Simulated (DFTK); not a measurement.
# InP under changes of volume

One of the cells (25.728 Å³/atom); the others are scaled copies at fixed shape and fractional positions:

```
CELL_PARAMETERS angstrom
4.16811 0.00000 0.00000
-2.08406 3.60969 0.00000
0.00000 0.00000 6.83999
ATOMIC_POSITIONS crystal
In 0.33333 0.66667 0.00020
In 0.66667 0.33333 0.50020
P 0.33333 0.66667 0.37480
P 0.66667 0.33333 0.87480
```

Measurements of this composition are mostly on another form, of space group No. 216.

```yaml
Program: DFTK 0.8.2
Functional: PBEsol
Potentials_or_basis: PseudoDojo 0.4 stringent (PBEsol)
Cutoff: 1116 eV
k_mesh: 4 × 4 × 2
Occupations: fermi-dirac, width 0.05 eV
Spin: no spin polarisation
```

| volume (Å³/atom) | energy over the lowest point (meV/atom) | pressure (GPa) | gap on the mesh (eV) | largest force (eV/Å) |
| --- | --- | --- | --- | --- |
| 24.184 | 13.10 | 3.7 | 0.89 | 0.030 |
| 24.699 | 4.00 | 2.0 | 0.77 | 0.025 |
| 25.213 | 0.00 | 0.5 | 0.66 | 0.021 |
| 25.728 | 0.57 | -0.9 | 0.55 | 0.017 |
| 26.242 | 5.22 | -2.0 | 0.44 | 0.014 |
| 26.757 | 13.51 | -3.1 | 0.33 | 0.011 |
| 27.272 | ? | ? | ? | ? |

Q: What does the run at 27.272 Å³/atom give?

A: Energy over the lowest point 25.02 meV/atom; pressure -4.0 GPa; gap on the mesh 0.23 eV; largest force 0.010 eV/Å.

Worked out: A Birch-Murnaghan fit of order 3 (a polynomial in V^(-2/3)) to the other rows has its minimum at 25.40 Å³/atom with B0 = V·E''(V) = 67 GPa and B' = 4.5 at fixed shape and positions, which overstates the stiffness. It gives 25.08 meV/atom at 27.272 Å³/atom, against the run's 25.02, and -dE/dV = -4.1 GPa, against -4.0. A straight line through the other rows of the gap, of slope -5.51 eV per unit of ln V (its deformation potential), extrapolates to 0.23 eV, against the run's 0.23.

Energies are extrapolated to zero smearing.

Caveats: all runs use coarse meshes; spin-orbit coupling is left out, which moves the levels of the heavy elements.

Timing: 7 timed runs behind this (PBEsol single point; inputs of 4 atoms) took 62 s to 1.8 min of wall time each (median 71 s), on one thread of Intel Xeon 6975P-C (Granite Rapids). Launch command: `julia --threads=1 run.jl`. The hosts were shared, so the times are rough.
